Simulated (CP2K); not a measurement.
Wanted: the native input for a CP2K 2026.2 run.

```yaml
Task: band structure
Functional: PBEsol
Potentials_or_basis: POTENTIAL_UZH Ti GTH-PBE-q12, Si GTH-PBE-q4; TZVP-MOLOPT-PBE-GTH basis
Density_cutoff: 6123 eV
k_mesh: 7 × 10 × 10
Occupations: fermi-dirac, width 0.05 eV
Spin: no spin polarisation
SCF_solver: diagonalisation with k points
Quickstep_method: GPW
EPS_DEFAULT: 1.0E-10
EPS_SCF: 1.0E-6
MAX_SCF: 100
SCF_GUESS: ATOMIC
k_points_reduced_by_the_point_group: yes
Mesh_centred_on_Gamma: yes
CHOLESKY: OFF
EPS_EIGVAL: 1.0E-7
MIXING_METHOD: BROYDEN_MIXING
MIXING_ALPHA: 0.4
NBUFFER: 8
NGRIDS: 5
Basis_sets: Ti TZVP-MOLOPT-PBE-GTH-q12, Si TZVP-MOLOPT-PBE-GTH-q4
Potentials: Ti GTH-PBE-q12 of POTENTIAL_UZH, Si GTH-PBE-q4 of POTENTIAL_UZH
ADDED_MOS: "[13]"
Points_a_segment_of_the_path_NPOINTS: 8
Bands_added_on_the_path: 4
REL_CUTOFF_Ry: 60 Ry
MIXING_BETA_1/bohr: 1.5 1/bohr
CUTOFF_of_the_grids: 450 Ry
```

The system is TiSi.

```
CELL_PARAMETERS angstrom
3.79895 0.00000 0.00000
0.00000 2.80027 0.00000
0.00000 0.46896 2.76073
ATOMIC_POSITIONS crystal
Ti 0.00000 0.04484 0.04484
Si 0.50000 0.55666 0.55666
```

The cell comes from a database or a generator and needn't be the stable form of this composition.

These files were run (other wordings do the same):

tisi_bands.inp

```
&GLOBAL
  PROJECT tisi_bands
  RUN_TYPE ENERGY_FORCE
  PRINT_LEVEL LOW
&END GLOBAL
&FORCE_EVAL
  METHOD QS
  STRESS_TENSOR ANALYTICAL
  &DFT
    BASIS_SET_FILE_NAME BASIS_MOLOPT_UZH
    POTENTIAL_FILE_NAME POTENTIAL_UZH
    &MGRID
      CUTOFF 450
      REL_CUTOFF 60
      NGRIDS 5
    &END MGRID
    &QS
      METHOD GPW
      EPS_DEFAULT 1.0E-10
    &END QS
    &KPOINTS
      SCHEME MONKHORST-PACK 7 10 10
      GAMMA_CENTERED T
      SYMMETRY T
      SYMMETRY_BACKEND SPGLIB
    &END KPOINTS
    &SCF
      SCF_GUESS ATOMIC
      EPS_SCF 1.0E-6
      MAX_SCF 100
      ADDED_MOS 13
      CHOLESKY OFF
      EPS_EIGVAL 1.0E-7
      &DIAGONALIZATION ON
        ALGORITHM STANDARD
      &END DIAGONALIZATION
      &MIXING ON
        METHOD BROYDEN_MIXING
        ALPHA 0.4
        BETA 1.5
        NBUFFER 8
      &END MIXING
      &SMEAR ON
        METHOD FERMI_DIRAC
        ELECTRONIC_TEMPERATURE [K] 580.226
      &END SMEAR
    &END SCF
    &XC
      &XC_FUNCTIONAL
        &GGA_X_PBE_SOL
        &END GGA_X_PBE_SOL
        &GGA_C_PBE_SOL
        &END GGA_C_PBE_SOL
      &END XC_FUNCTIONAL
    &END XC
    &PRINT
      &KPOINTS ON
      &END KPOINTS
      &MULLIKEN ON
      &END MULLIKEN
      &MO ON
        ENERGIES T
        OCCUPATION_NUMBERS T
        &EACH
          QS_SCF 0
        &END EACH
        ADD_LAST NUMERIC
      &END MO
      &BAND_STRUCTURE
        FILE_NAME bands.bs
        ADDED_MOS 4
        &KPOINT_SET
          UNITS B_VECTOR
          NPOINTS 8
          SPECIAL_POINT GAMMA 0.00000000 0.00000000 0.00000000
          SPECIAL_POINT X 0.00000000 0.42827637 -0.42827637
          SPECIAL_POINT S 0.00000000 0.00000000 -0.50000000
          SPECIAL_POINT R -0.50000000 0.00000000 -0.50000000
          SPECIAL_POINT A -0.50000000 0.42827637 -0.42827637
          SPECIAL_POINT Z -0.50000000 0.00000000 0.00000000
          SPECIAL_POINT GAMMA 0.00000000 0.00000000 0.00000000
          SPECIAL_POINT Y 0.00000000 -0.50000000 -0.50000000
          SPECIAL_POINT X1 0.00000000 -0.42827637 -0.57172363
          SPECIAL_POINT A1 -0.50000000 -0.42827637 -0.57172363
          SPECIAL_POINT T -0.50000000 -0.50000000 -0.50000000
          SPECIAL_POINT Y 0.00000000 -0.50000000 -0.50000000
        &END KPOINT_SET
        &KPOINT_SET
          UNITS B_VECTOR
          NPOINTS 8
          SPECIAL_POINT Z -0.50000000 0.00000000 0.00000000
          SPECIAL_POINT T -0.50000000 -0.50000000 -0.50000000
        &END KPOINT_SET
      &END BAND_STRUCTURE
    &END PRINT
  &END DFT
  &SUBSYS
    &CELL
      A 3.7989490000 0.0000000000 0.0000000000
      B 0.0000000000 2.8002737365 0.0000000000
      C 0.0000000000 0.4689630455 2.7607257490
      PERIODIC XYZ
    &END CELL
    &COORD
      SCALED
      Ti  0.0000000000 0.0448360000 0.0448360000
      Si  0.5000000000 0.5566640000 0.5566640000
    &END COORD
    &KIND Ti
      BASIS_SET TZVP-MOLOPT-PBE-GTH-q12
      POTENTIAL GTH-PBE-q12
    &END KIND
    &KIND Si
      BASIS_SET TZVP-MOLOPT-PBE-GTH-q4
      POTENTIAL GTH-PBE-q4
    &END KIND
    &PRINT
      &ATOMIC_COORDINATES ON
      &END ATOMIC_COORDINATES
      &CELL ON
      &END CELL
      &SYMMETRY ON
      &END SYMMETRY
    &END PRINT
  &END SUBSYS
  &PRINT
    &FORCES ON
    &END FORCES
    &STRESS_TENSOR ON
    &END STRESS_TENSOR
  &END PRINT
&END FORCE_EVAL
```

Potentials or basis: POTENTIAL_UZH Ti GTH-PBE-q12, Si GTH-PBE-q4; TZVP-MOLOPT-PBE-GTH basis.

Command:

```bash
$ OMP_NUM_THREADS=1 cp2k.psmp -i tisi_bands.inp -o tisi_bands.out
```

It gave:

* Pressure: -3.7 GPa
* Largest force: 0.062 eV/Å
* Band gap on the k mesh: none (metal or under the smearing width)
* Mulliken charges: Ti +0.26; Si -0.26 e

Caveat: Mulliken charges move with the basis; the potentials were made for another functional, which shifts forces and pressure; the basis of atomic orbitals isn't converged, which shifts pressures, moduli and gaps.

Wall time 80 s on 1 thread of Arm Neoverse V2 (shared host), peak memory 0.32 GiB.
